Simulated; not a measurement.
# A point defect in AlGaN₂

Method: DFT PBE, scalar-relativistic, plane waves, PAW. Settings: 420 eV cutoff, 2×2×2 k-mesh, shifted by half a step, Gaussian smearing of 0.01 eV, collinear spin in charge 0, -2 alone.

Host crystal, relaxed:

```cif
data_structure
_symmetry_space_group_name_H-M 'P 1'
_symmetry_Int_Tables_number 1
_cell_length_a 3.1683
_cell_length_b 3.1683
_cell_length_c 4.4631
_cell_angle_alpha 90.000
_cell_angle_beta 90.000
_cell_angle_gamma 90.000
_cell_volume 44.80
loop_
_atom_site_label
_atom_site_type_symbol
_atom_site_fract_x
_atom_site_fract_y
_atom_site_fract_z
_atom_site_occupancy
Al1 Al 0.50000 0.50000 0.50000 1
Ga1 Ga 0.00000 0.00000 0.00000 1
N1 N 0.50000 0.00000 0.73827 1
N2 N 0.00000 0.50000 0.26173 1
```

Supercell of 32 atoms, rows in host cell vectors: 0 -2 1; 0 2 1; -2 0 -1. Atoms relax at the host's cell from a start displaced at random by 0.06 Å near the defect, so other minima may exist. The cell is small, so energies carry finite-size errors of tenths of an eV. The host's Kohn–Sham gap is 2.65 eV. Atoms are taken from and returned to the elements' standard states. Charged cells are corrected for image charges with the computed static dielectric tensor (mean 9.6) and aligned with the host's potential at far atoms (alignment terms reach 0.68 eV; the program doubts the alignment in some charges, where it is up to 0.68 eV). No band-filling term is added, and the Fermi level counts from the host's valence band top.

Starting moments were lost in some runs.

The defect is an interstitial at (0.000, 0.500, 0.750) of the host cell.

```tsv
charge	E_f at the valence band top (eV)	over the neutral state (eV)	moment (μB)	largest move (Å)	atoms near the site
0	7.42	0.00	3.00	0.13	2 Al at 1.94 Å, 2 Ga at 1.97 Å, 1 N at 2.33 Å, 4 N at 2.36 Å, 1 N at 2.38 Å
-1	6.75	-0.67	0.00	1.80	1 N at 1.49 Å, 1 Ga at 1.83 Å, 2 Al at 1.93 Å
-2	11.07	3.65	0.50	1.80	1 N at 1.50 Å, 1 Ga at 1.86 Å, 2 Al at 1.94 Å, 1 N at 2.55 Å, 2 N at 2.75 Å
```

Among the charges computed the stable one is -1 at the valence band top and stays so across the gap. In charge -2 the extra carrier would gain by moving to a band edge of the host, so it isn't bound in the gap. In charge -2 the cell has partly filled bands: a level of the defect may be part filled, the carrier may sit in the host's bands, or levels may cross between the k points, so transitions that involve it are doubtful. Other sites of the defect weren't tried. Fractional moments come from partly filled bands of the small cell.

(1) Which element is it? Judge by the nearest distance in charge 0 and covalent radii.
A. Y
B. N
C. Sb
D. K
E. Si

Results:

(1) B. The nearest neighbour is Al at 1.94 Å, and the summed covalent radii with Al are 3.24 Å for K, 1.92 Å for N, 2.60 Å for Sb, 2.32 Å for Si, 3.11 Å for Y, so N fits best. Bonds can miss such sums by a tenth of an ångström or more.

Run times: 7 of the runs behind this took 1.9 s to 2.2 min of wall time each (median 28 s), on 1 to 4 threads of Arm Neoverse N1 or Intel Xeon Platinum 8488C (Sapphire Rapids), where recorded. Among them: PBE single point (32 atoms), 12 s on 4 threads; PBE relaxation (3 runs, 33 atoms), 64 s to 2.2 min each on 4 threads. Launch command of the longest: `dft run input.yaml --threads 4 --pin off --max-ram 10240MiB --backend cpu --events-out ev --progress --plain --runs-dir out`. This isn't a like-for-like benchmark. Some machines were shared with other jobs. The program was a development build.
